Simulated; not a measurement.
# Deforming Cu₃N

```xyz
4
Lattice="3.8140 0.0000 0.0000 0.0000 3.8140 0.0000 0.0000 0.0000 3.8140" Properties=species:S:1:pos:R:3 pbc="T T T"
Cu    1.9070    0.0000    0.0000
Cu    0.0000    1.9070    0.0000
Cu    0.0000    0.0000    1.9070
N     0.0000    0.0000    0.0000
```

Atoms are numbered in the order listed.

The geometry is COD entry 1536894, unchecked; take it as a test cell.

Method: DFT, PBEsol, all-electron LAPW, scalar-relativistic.

The runs use a Γ-centred 10×10×10 k mesh, Fermi–Dirac smearing of 0.08 eV, basis error target 1 meV/atom, no spin polarisation.

The unchanged cell is at -4.83 GPa.

Semilocal functionals give too small gaps.

x, y and z are the Cartesian axes of the cell as listed; fractional coordinates follow a strain, and an engineering shear is twice the off-diagonal strain component.

Question: One change gave: energy change under 1 meV/atom; stress change (xx, yy, zz, yz, xz, xy) 0.01, 0.01, 0.01, 0.19, 0.19, 0.19 GPa, compression positive. Which change was it?
A. equal xy, yz and zx engineering shear strains of -2 %
B. equal xy, yz and zx engineering shear strains of +2 %
C. equal xy, yz and zx engineering shear strains of +1 %
D. equal xy, yz and zx engineering shear strains of -1 %

Answer: D. For equal xy, yz and zx engineering shear strains of -2 %: energy change under 1 meV/atom; stress change (xx, yy, zz, yz, xz, xy) 0.02, 0.02, 0.02, 0.38, 0.38, 0.38 GPa, compression positive. For equal xy, yz and zx engineering shear strains of +1 %: energy change under 1 meV/atom; stress change (xx, yy, zz, yz, xz, xy) 0.01, 0.01, 0.01, -0.20, -0.20, -0.20 GPa, compression positive. For equal xy, yz and zx engineering shear strains of +2 %: energy change under 1 meV/atom; stress change (xx, yy, zz, yz, xz, xy) 0.02, 0.02, 0.02, -0.40, -0.40, -0.40 GPa, compression positive.

Time and hardware: 5 timed runs behind this (inputs of 4 atoms) took 2 to 2.4 min of wall time each (median 2.2 min), on one thread of Arm Neoverse V1 or Arm Neoverse V2. Launch command: `dft run input.yaml --threads 1 --pin off --max-ram 4096MiB --backend cpu --events-out ev --progress --plain --runs-dir out`. The hosts were shared, and the program was a development build.
